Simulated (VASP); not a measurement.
TiPd:

```
Pd Ti
1.0
     3.18000    0.00000    0.00000
     0.00000    3.18000    0.00000
     0.00000    0.00000    3.18000
Pd Ti
1 1
Cartesian
  0.0000 0.0000 0.0000
  1.5900 1.5900 1.5900
```

```yaml
Program: VASP 6.6.1
Task: relaxation of cell and atoms
Functional: rev-vdW-DF2
Potentials_or_basis: VASP PAW PBE potentials, release 64 (Pd, Ti)
Cutoff: 580 eV
k_mesh: 8 × 8 × 8
Occupations: methfessel-paxton, width 0.2 eV
Spin: no spin polarisation
```

At the start: pressure -4.9 GPa; volume 16.08 Å³/atom.

Task: How do energy, volume and symmetry change on relaxing?

Result: Over 3 steps the energy falls by 7.9 meV/atom and the volume is 15.58 Å³/atom (-3.1 %); space group Pm-3m (No. 221, to 0.05 Å).

The path:
| step | energy change (eV) | largest force (eV/Å) | pressure (GPa) | volume (Å³) |
| --- | --- | --- | --- | --- |
| 1 | 0.0000 | 0.0000 | -4.90 | 32.16 |
| 2 | 0.0113 | 0.0000 | 7.37 | 29.92 |
| 3 | -0.0158 | 0.0000 | -0.03 | 31.16 |

Final structure:
```
Pd Ti
1.0
     3.14679    0.00000    0.00000
     0.00000    3.14679    0.00000
     0.00000    0.00000    3.14679
Pd Ti
1 1
Direct
  0.00000 0.00000 0.00000
  0.50000 0.50000 0.50000
```

Caveat: the PAW data sets were made with another functional, which shifts forces and pressure a little.

Cost: the rev-vdW-DF2 cell relaxation behind this (2 atoms in its input) took 3.8 min of wall time on one MPI rank of AMD EPYC 7R43 (Zen 3). The command was `mpirun -np 1 vasp_std > vasp.out`. The host was shared, so the time is rough.
